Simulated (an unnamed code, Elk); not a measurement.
# unnamed-code LAPW against Elk on MoF3

```
CELL_PARAMETERS angstrom
3.89850 0.00000 0.00000
0.00000 3.89850 0.00000
0.00000 0.00000 3.89850
ATOMIC_POSITIONS crystal
Mo 0.00000 0.00000 0.00000
F 0.50000 0.00000 0.00000
F 0.00000 0.50000 0.00000
F 0.00000 0.00000 0.50000
```

Atoms are numbered in the order listed.

Conventional cell: a = 3.899 Å, b = 3.899 Å, c = 3.899 Å, α = 90.00°, β = 90.00°, γ = 90.00°. Around Mo (atom 1) lie 6 F at 1.95 Å. Around F (atom 2) lie 2 Mo at 1.95 Å.

The cell comes from COD entry 2311072, which wasn't checked; take it as a given geometry.

Spin polarisation is left out, and whether a magnetic state lies lower isn't shown here.

All numbers are computed: DFT, PBE, all-electron LAPW, scalar-relativistic (unnamed code); DFT, PBE, all-electron APW+lo, Dirac cores, scalar-relativistic bands (Elk 11.2.3 with local patches).

For LAPW: a Γ-centred 9×9×9 k mesh, Fermi–Dirac smearing of 0.08 eV, basis error target 1 meV/atom, no spin polarisation. Elk uses a Γ-centred 8×8×8 k mesh, Fermi–Dirac smearing of 0.0816 eV, R·Kmax = 8 on the mean sphere radius, lmax = 10.

Levels are in eV from the Fermi level of each run, named by the unnamed code's filling and matched by band index.

Problem. Give the gap or its absence and band levels at some symmetry points as each program finds them.

Solution. Gap: none: with an odd electron count and no spin polarisation the bands can't all be full, a metal in this set-up (spin order or a larger cell could open a gap).
| quantity | unnamed code | Elk | difference |
| --- | --- | --- | --- |
| third level below zero at X (0.000, 0.500, 0.000) | -7.360 | -7.352 | +0.008 |
| highest filled level at X (0.000, 0.500, 0.000) | -1.387 | -1.378 | +0.009 |
| lowest empty level at X (0.000, 0.500, 0.000) | 0.038 | 0.050 | +0.012 |
| third empty level at X (0.000, 0.500, 0.000) | 1.376 | 1.381 | +0.005 |
| third level below zero at R (0.500, 0.500, 0.500) | -6.668 | -6.654 | +0.014 |
| lowest empty level at R (0.500, 0.500, 0.500) | 1.145 | 1.157 | +0.012 |
| third level below zero at M (0.500, 0.500, 0.000) | -7.736 | -7.721 | +0.015 |
| highest filled level at M (0.500, 0.500, 0.000) | -6.674 | -6.658 | +0.016 |
| lowest empty level at M (0.500, 0.500, 0.000) | 0.080 | 0.091 | +0.011 |
| third empty level at M (0.500, 0.500, 0.000) | 1.099 | 1.112 | +0.013 |

Problem. How closely do the listed levels (all under 8 eV) agree, and where least?

Solution. On average within 11 meV; the largest difference is 16 meV, for the highest filled level at M (0.500, 0.500, 0.000). Mesh, smearing or basis can differ between the runs, so the differences give a measure of numerical error and don't rank the programs.

Wall-clock times with 4 atoms in the input: unnamed code, 59 s, on one thread (processor not recorded). The unnamed code was a development build.
